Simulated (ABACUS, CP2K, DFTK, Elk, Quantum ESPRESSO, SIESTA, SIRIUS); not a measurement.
# GaP: bulk modulus by level of theory

**What was measured.** The bulk modulus of GaP (F-43m) is reported as 87.5 GPa (arxiv:1709.06667). The runs below try to reproduce it.

It takes space group F-43m (No. 216, cubic). The conventional cell has a = 5.451 Å, b = 5.451 Å, c = 5.451 Å, α = 90.00°, β = 90.00°, γ = 90.00°. Ga (site symmetry -43m) is surrounded by 4 P at 2.36 Å. P (site symmetry -43m) has 4 Ga at 2.36 Å as nearest neighbours.

| rung | level | program and potentials | cutoff (eV) | k mesh | smearing | spin | core time | chip | bulk modulus (GPa) | miss | notes |
| --- | --- | --- | --- | --- | --- | --- | --- | --- | --- | --- | --- |
| GGA | PBEsol | ABACUS, PseudoDojo NC SR 0.4.1 PBEsol standard, plane waves | 1102 | 8 × 8 × 8 | fermi-dirac 0.05 | off | - | Intel Xeon 6975P-C Granite Rapids | 84.7 | -3.2 % | - |
| GGA | PBE | ABACUS, PseudoDojo NC SR 0.4.1 PBE standard, plane waves | 1102 | 8 × 8 × 8 | fermi-dirac 0.05 | off | - | Intel Xeon 6975P-C Granite Rapids | 76.8 | -12.2 % | - |
| GGA | PBEsol | SIRIUS, PseudoDojo 0.4.1 PBEsol standard (scalar relativistic) | 1102 | 8 × 8 × 8 | fermi-dirac 0.05 | off | - | Arm Neoverse V2 | 84.6 | -3.3 % | - |
| GGA + dispersion | PBE+D3(BJ) | SIESTA, files PseudoDojo sr-pbe-0.4.1-standard, DZP (energy shift 0.003 Ry; two zetas on semicore shells) | - | 8 × 8 × 8 | fermi-dirac 0.05 | off | - | AMD EPYC 9R45 Zen 5 | 84.1 | -3.9 % | atomic basis |
| GGA | PBE | SIESTA, files PseudoDojo sr-pbe-0.4.1-standard, DZP (energy shift 0.003 Ry; two zetas on semicore shells) | - | 8 × 8 × 8 | fermi-dirac 0.05 | off | - | AMD EPYC 9R45 Zen 5 | 76.4 | -12.7 % | atomic basis |
| GGA | BP86 | Quantum ESPRESSO, PseudoDojo 0.4 FR PBE standard | 1088 | 6 × 6 × 6 | fixed | SOC, no magnetisation | 6.7 min | Arm Neoverse V2 | 75.0 | -14.3 % | potentials made for PBE |
| meta-GGA | r2SCAN | CP2K, POTENTIAL_UZH Ga GTH-SCAN-q13, P GTH-SCAN-q5; TZVP-MOLOPT-SCAN-GTH basis | - | 8 × 8 × 8 | fermi-dirac 0.05 | off | - | AMD EPYC 9R45 Zen 5 | 85.6 | -2.2 % | atomic basis |
| GGA | PBEsol | SIESTA, files PseudoDojo sr-pbesol-0.4.1-standard, DZP (energy shift 0.003 Ry; two zetas on semicore shells) | - | 8 × 8 × 8 | fermi-dirac 0.05 | off | - | Intel Xeon Platinum 8488C Sapphire Rapids | 84.9 | -3.0 % | atomic basis |
| non-local van der Waals functional | vdW-DF3-opt2 | Quantum ESPRESSO, PseudoDojo 0.4.1 SR PBE standard | 1088 | 8 × 8 × 8 | fermi-dirac 0.05 | off | 11 min | Arm Neoverse V1 | 79.8 | -8.8 % | potentials made for PBE |
| GGA | PBEsol | DFTK, PseudoDojo SR PBEsol 0.4.1 standard (PBEsol) | 1088 | 8 × 8 × 8 | fermi-dirac 0.05 | off | - | Intel Xeon 6975P-C Granite Rapids | 84.6 | -3.3 % | - |
| GGA | PBEsol | Elk, all-electron APW+lo, large basis | - | 8 × 8 × 8 | fermi-dirac 0.05 | off | - | AMD EPYC 7R43 Zen 3 | 84.9 | -3.0 % | - |

Times are single runs on shared hosts and different chips, so they are rough; meshes, cutoffs and the tasks' sizes weigh on the time. Task: equation of state. Smearing widths are in eV. The cell comes from a database and isn't always the measured one. Meshes differ between rows, which moves values too. Meshes are those of the run's cell of 2 atoms unless a note names another. Misses use the values as printed. Runs on faulty files, with rough fits or with known faults for this quantity aren't shown.

By rung: GGA 75.0 to 84.9; non-local van der Waals functional 79.8; GGA + dispersion in atomic bases 84.1; GGA in atomic bases 76.4 to 84.9; meta-GGA in atomic bases 85.6 (GPa). Measured: 87.5 GPa (arxiv:1709.06667). Closest, coarse meshes and atomic bases left aside, is PBEsol with Elk, all-electron APW+lo, large basis (-3.0 %), and PBE misses by -12.2 % on plain settings. The runs are for a static lattice, while measurements hold temperature and zero-point motion.

Quantum ESPRESSO was version 7.5.
